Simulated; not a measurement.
## NaCl in 9 trial structures

NaCl was placed in 9 structures, taken from a database of computed structures, borrowed from other compounds or built from prototypes, and relaxed with PBEsol and then r2SCAN+rVV10 in a PAW code, symmetry kept. Energies are static, from a final single point; gaps are the least over its mesh and special points. Computed values for non-magnetic cells; some structures come from databases, others from prototypes and may be hypothetical.

```
                         start   ends in  volume (Å³/atom)  energy, r2SCAN+rVV10 (meV/atom)  gap, r2SCAN+rVV10 (eV)     shaken (PBEsol)
                      rocksalt     Fm-3m             21.57                                0                    5.98   returns (8 atoms)
                     NiAs type  P6_3/mmc             21.65                               28                    5.87   returns (8 atoms)
database cell P-62m (12 atoms)  P6_3/mmc             22.15                               71                    5.22  returns (12 atoms)
           FeSi type (No. 198)     Fm-3m             21.57                                0                    5.98  returns (16 atoms)
 database cell Fm-3m (2 atoms)     Fm-3m             21.57                                0                    5.98   returns (8 atoms)
                    h-MgO type  P6_3/mmc             26.37                               77                    5.37   returns (8 atoms)
                    zincblende     F-43m             28.89                              138                    5.48   returns (8 atoms)
             GeS type (No. 62)     Fm-3m             21.57                                0                    5.98  returns (16 atoms)
                     CsCl type     Pm-3m             20.28                              153                    4.92       falls 109 meV
```
Energies count from the lowest cell; the last column tells what a randomly displaced small cell does when relaxed without symmetry, which tests only the distortions that fit it.

Of the symmetric cells the lowest is the one started from database cell Fm-3m (2 atoms), which ends in Fm-3m (No. 225), 28 meV an atom below the next (NiAs type). Other structures, not tried here, could lie lower.

The start from rocksalt, GeS type (No. 62), FeSi type (No. 198) relaxes into the same structure as database cell Fm-3m (2 atoms). The falls are PBEsol's, in meV an atom on the shaken cell's own mesh; a cell that falls isn't a minimum, and its place in the table may change once it distorts.

The cells in order of energy (the first three):
- database cell Fm-3m (2 atoms): Fm-3m, 21.57 Å³ an atom. Na is surrounded by 6 Cl at 2.78 Å; Cl is surrounded by 6 Na at 2.78 Å.
- NiAs type: P6_3/mmc, 21.65 Å³ an atom. Na is surrounded by 6 Cl at 2.79 Å; Cl is surrounded by 6 Na at 2.79 Å.
- database cell P-62m (12 atoms): P6_3/mmc, 22.15 Å³ an atom. Na is surrounded by 6 Cl at 2.82 Å; Cl is surrounded by 6 Na at 2.82 Å.

The lowest symmetric cell:
```
CELL_PARAMETERS angstrom
0.00000 2.78362 2.78362
2.78362 0.00000 2.78362
2.78362 2.78362 0.00000
ATOMIC_POSITIONS crystal
Na 0.00000 0.00000 0.00000
Cl 0.50000 0.50000 0.50000
```

Wall times: r2SCAN+rVV10 single point (9 runs, 2 to 12 atoms), 1.6 to 32 s each on 2 threads, plus one NVIDIA H100 GPU for one of the runs; r2SCAN+rVV10 relaxation (9 runs, 2 to 12 atoms), 5.1 to 69 s each on 2 threads, plus one NVIDIA H100 GPU for one of the runs; PBEsol relaxation (18 runs, 2 to 16 atoms), 1.1 s to 6.7 min each on 2 threads, plus one NVIDIA H100 GPU for 4 of the runs. They ran on 2 threads of various AMD EPYC, Arm Neoverse and Intel Xeon processors, plus one NVIDIA H100 GPU for 6 of the runs. Launch command of the longest: `dft run input.yaml --threads 2 --pin off --max-ram 2211MiB --backend cpu --events-out ev --progress --plain --runs-dir out`. Each time covers all that its run computed. The hosts were shared, so the times are rough. The program was a development build.
